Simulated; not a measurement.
FeI2:

```
I Fe
1.0
     4.04000    0.00000    0.00000
    -2.02000    3.49874    0.00000
     0.00000    0.00000    6.75000
I Fe
2 1
Cartesian
  2.0200 1.1662 5.0625
  0.0000 2.3325 1.6875
  0.0000 0.0000 0.0000
```

| Quantity | Value |
| --- | --- |
| Program | unnamed code |
| Task | relaxation of cell and atoms |
| Functional | PBEsol |
| Dispersion | D4 |
| Potentials or basis | built-in PAW |
| Cutoff | 420 eV (not typed: the program's choice for these potentials) |
| k mesh | 8 × 8 × 4 |
| Occupations | fermi-dirac, width 0.05 eV |
| Spin | collinear spin, ferromagnetic start |
| Starting moments | [0.0, 0.0, 3.0] μB |

At the start: volume 31.80 Å³/atom.

Problem. Where does the relaxation end?

Solution. It ends after 6 steps and the volume is 28.06 Å³/atom (-11.8 %); space group P-3m1 (No. 164, to 0.05 Å); moment 3.99 μB per cell.

The path:
```
step  energy change (eV)  largest force (eV/Å)  volume (Å³)
   1              0.0000                0.7493        95.41
   2             -0.1517                0.5779        87.78
   3             -0.2047                0.1060        83.32
   4             -0.2065                0.0001        84.50
   5             -0.2067                0.0017        84.19
   6             -0.2043                0.0018        84.19
```

Final structure:
```cif
data_structure
_symmetry_space_group_name_H-M 'P 1'
_symmetry_Int_Tables_number 1
_cell_length_a 3.8608
_cell_length_b 3.8608
_cell_length_c 6.5219
_cell_angle_alpha 90.000
_cell_angle_beta 90.000
_cell_angle_gamma 120.000
_cell_volume 84.19
loop_
_atom_site_label
_atom_site_type_symbol
_atom_site_fract_x
_atom_site_fract_y
_atom_site_fract_z
_atom_site_occupancy
I1 I 0.66667 0.33333 0.75351 1
I2 I 0.33333 0.66667 0.24649 1
Fe1 Fe 0.00000 0.00000 0.00000 1
```

Caveat: the plane-wave basis is chosen anew once the cell has moved, so the energies of steps on either side of that aren't comparable; the volume moved by -12 % from the deposited cell, more than functionals usually miss; the PAW data sets come from PBE, with cores solved anew for the run's functional, which leaves a small shift of forces and pressure.

Timing: the PBEsol+D4 cell relaxation behind this (3 atoms in its input) took 36 s on 2 threads of Intel Xeon 6975P-C (Granite Rapids), with a peak memory of 0.55 GiB. The command was `dft run input.yaml --threads 2 --pin off --max-ram 5632MiB --backend cpu --events-out ev --progress --plain --runs-dir out`. The host was shared, and the program was a development build.
